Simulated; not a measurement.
AlN with carbon replacing N: Gradients and hyperfine constants around a point defect

Defect: carbon replacing N, neutral cell, 48 atoms; a supercell of AlN (wurtzite type, P6_3mc) built from a COD entry, with the ions relaxed around the defect (PBE).

```
Al C N
1.0
     9.33900    0.00000    0.00000
    -3.11300    5.39187    0.00000
     0.00000    0.00000    9.96200
Al C N
24 1 23
Cartesian
  -0.0555 1.8323 -0.0517
  0.0081 1.7893 4.9471
  -1.5706 4.5125 0.0008
  -1.5521 4.4808 4.9876
  3.0975 1.8015 0.0041
  3.1283 1.7951 4.9968
  1.5530 4.5038 -0.0076
  1.5702 4.4946 4.9786
  6.2126 1.7995 -0.0055
  6.2298 1.7981 4.9735
  4.6606 4.4905 -0.0066
  4.6750 4.4801 4.9733
  1.6056 0.8808 2.5470
  1.5435 0.9062 7.4554
  0.0460 3.6452 2.4742
  -0.0040 3.6038 7.4520
  4.6859 0.9116 2.4910
  4.6663 0.9016 7.4711
  3.1098 3.5729 2.4859
  3.1097 3.5966 7.4717
  7.7491 0.8357 2.4703
  7.7730 0.8970 7.4455
  6.2439 3.5891 2.4804
  6.2221 3.5941 7.4710
  0.0151 1.7796 1.9325
  -0.0101 1.8041 6.8652
  -1.5393 4.4942 1.9004
  -1.5653 4.4949 6.8845
  3.1323 1.7836 1.9033
  3.1108 1.8001 6.8932
  1.5914 4.5261 1.8924
  1.5577 4.4977 6.8767
  6.2258 1.7950 1.8934
  6.2188 1.8013 6.8730
  4.6613 4.4435 1.8911
  4.6671 4.4882 6.8739
  1.5867 0.8823 4.4381
  1.5280 0.9188 9.3729
  0.0113 3.5984 4.3905
  -0.0140 3.6299 9.3476
  4.6777 0.8985 4.3931
  4.6549 0.9072 9.3670
  3.1165 3.5849 4.3905
  3.1021 3.5958 9.3693
  7.7787 0.8855 4.3893
  7.7528 0.8920 9.3424
  6.2347 3.5918 4.3845
  6.2212 3.5988 9.3718
```

Atom numbers follow the list; atoms alike are taken as one site, whose name carries the number of the first.

The defect sits at fractional position (0.1116, 0.3300, 0.1940).

Level of theory: DFT, PBE, plane waves and PAW, scalar-relativistic, collinear spin, 420 eV cutoff, Γ-centred 3×4×2 k-points, Fermi–Dirac smearing 0.01 eV. Start moments as typed (μB): 1 on each C, none on the rest.

Conventions: |V_zz| ≥ |V_yy| ≥ |V_xx|, η = (V_xx − V_yy)/V_zz, C_Q = eQV_zz/h.

Moments used: Q(27Al) = 146.6 mb; Q(14N) = 20.44 mb. A dash for C_Q marks nuclei without such a moment.

A_iso = (2μ₀/3) g_e μB g_N μN ρ_s(0)/(2S h), the Fermi-contact part, from the all-electron spin density at the nucleus; none is given for heavy atoms that carry spin.

The last gradient column comes from a run on the pure host: its own cell of 4 atoms at the same lattice, PBE, 12×12×7 k-points, ions relaxed with PBE. Small differences can come from the two k-meshes. Its pressure is 4 GPa.

(1) What gradients do the nuclei at and around the defect feel?

Answers

(1) The cell carries 1 unpaired electron (S = 1/2).

| site | atoms alike | distance (Å) | V_zz (10²¹ V/m²) | η | C_Q (MHz) | V_zz (η) in the pure host | m (μB) | A_iso (MHz) |
| --- | --- | --- | --- | --- | --- | --- | --- | --- |
| C | 1 | 0.00 | 4.58 | 0.14 | – | N -0.017 (0.00) | 0.35 | 18.3 (13C) |
| Al13 | 1 | 1.93 | -1.09 | 0.20 | -3.87 | 0.48 (0.00) | 0.00 | -10.3 (27Al) |
| Al21 | 1 | 1.94 | 1.26 | 0.42 | 4.46 | 0.48 (0.00) | 0.00 | -6.5 (27Al) |
| Al15 | 1 | 1.94 | 1.07 | 0.54 | 3.81 | 0.48 (0.00) | 0.01 | -3.6 (27Al) |
| Al1 | 1 | 1.99 | 1.22 | 0.73 | 4.33 | 0.48 (0.00) | 0.01 | 15.9 (27Al) |
| Al2 | 1 | 3.01 | 0.93 | 0.10 | 3.30 | 0.48 (0.00) | 0.00 | 5.0 (27Al) |
| N45 | 1 | 3.05 | 0.41 | 0.48 | 0.201 | -0.017 (0.00) | 0.04 | 2.7 (14N) |
| N38 | 1 | 3.06 | 0.98 | 0.30 | 0.486 | -0.017 (0.00) | 0.06 | 4.7 (14N) |
| N34 | 1 | 5.85 | -0.16 | 0.95 | -0.078 | -0.017 (0.00) | 0.00 | 0.2 (14N) |
| Al18 | 1 | 6.48 | 0.35 | 0.34 | 1.23 | 0.48 (0.00) | 0.00 | -0.4 (27Al) |

The nearest sites are listed, then the nearest (where missing) and the farthest of each element, and those where the tensor moves most or the moment is largest: 10 of 48 sites, with |V_zz| up to 0.92 on the others.

Against the pure host, among the host's own atoms, the gradient tensor moves most on N38 at 3.06 Å, by 0.99 along its most changed direction (V_zz from -0.017 to 0.98); on Al18, the farthest listed (6.48 Å), it moves by 0.16. On Al13 the largest value lies along another axis than in the host, so the two V_zz can't be compared directly.

The impurity has 4 Al at 1.93–1.99 Å; also 1 Al at 3.01 Å.

The defect repeats with the cell of 48 atoms, so it feels its images. N34 and Al18 lie about as near to a second image as to the first, so V_zz and η there (zeros too) aren't those beside a lone defect. The shape of the repeated cell lowers the symmetry of the defect's site from 3m to 1, so η and the spread among like neighbours partly reflect the cell. The gap on the mesh is only 0.18 eV, so the electronic state itself may be unsound. With a gap of 0.2 eV on this mesh, small gradients can still move by 0.1 × 10²¹ V/m² or more as the k-mesh gets denser. The cell keeps the host's lattice, and with the defect in it the PBE pressure is 5 GPa. The run lost most of its start moments on C; a state with other moments may lie lower. Where η is near 1 the sign of V_zz means little. Semilocal functionals spread defect spins too far and underestimate core polarisation. On C A_iso is a small difference of large parts, and can be wrong severalfold and even in sign.

Time and hardware: of two timed runs behind this (inputs of 4 to 48 atoms), the shorter took 25 s of wall time and the longer 12 min, on 1 to 4 threads of Arm Neoverse N1 or Arm Neoverse V1. Launch command of the longer: `dft run input.yaml --threads 4 --pin off --max-ram 8192MiB --backend cpu --events-out ev --progress --plain --runs-dir out`. The machines were shared, so the times are rough. The program was a development build.
